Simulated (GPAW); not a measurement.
Crystal: HfS2.

```
Hf S
1.0
     3.63966    0.00000    0.00000
    -1.81983    3.15204    0.00000
     0.00000    0.00000    6.05556
Hf S
1 2
Direct
  0.00000 0.00000 0.00000
  0.33333 0.66667 0.23605
  0.66667 0.33333 0.76395
```

The cell is a database's computed one.

* Program: GPAW 26.7.0
* Task: relaxation of cell and atoms
* Functional: PBE
* Potentials or basis: GPAW PAW data sets (gpaw-data 1.2.1)
* Cutoff: 600 eV
* Basis: pw
* k mesh: 6 × 6 × 3
* Occupations: fermi-dirac, width 0.05 eV
* Spin: no spin polarisation

At the start: pressure 2.1 GPa; volume 23.16 Å³/atom.

Question: How do energy, volume and symmetry change on relaxing?

Answer: Over 13 steps the energy falls by 8.6 meV/atom and the volume is 25.79 Å³/atom (+11.4 %); space group P-3m1 (No. 164, to 0.05 Å).

The path:
| step | energy change (eV) | largest force (eV/Å) | pressure (GPa) | volume (Å³) |
| --- | --- | --- | --- | --- |
| 1 | 0.0000 | 0.2364 | 2.07 | 69.47 |
| 2 | -0.0047 | 0.1394 | 1.45 | 69.77 |
| 3 | -0.0090 | 0.0576 | 0.21 | 70.43 |
| 4 | -0.0092 | 0.0646 | 0.15 | 70.50 |
| 5 | -0.0127 | 0.1189 | -0.45 | 71.66 |
| 6 | -0.0160 | 0.1107 | -0.69 | 72.90 |
| 7 | -0.0196 | 0.0329 | -0.58 | 74.53 |
| 8 | -0.0209 | 0.0342 | -0.32 | 75.27 |
| 9 | -0.0217 | 0.0683 | -0.11 | 75.54 |
| 10 | -0.0230 | 0.1003 | 0.20 | 75.91 |
| 11 | -0.0244 | 0.0902 | 0.36 | 76.32 |
| 12 | -0.0254 | 0.0409 | 0.27 | 76.87 |
| 13 | -0.0258 | 0.0058 | 0.10 | 77.36 |

Final structure:
```
Hf S
1.0
     3.65363    0.00000    0.00000
    -1.82681    3.16413    0.00000
     0.00000    0.00000    6.69161
Hf S
1 2
Cartesian
  0.0000 0.0000 0.0000
  0.0000 2.1094 1.4461
  1.8268 1.0547 5.2455
```

Caveat: the real-space grid changes only in steps as the cell moves; this functional lacks dispersion, which binds the layers, so the pressure and a relaxed spacing across them are unreliable.

Run time: the PBE cell relaxation behind this (3 atoms in its input) took 4.6 min on one thread of Arm Neoverse V1. The host was shared, so the time is rough.
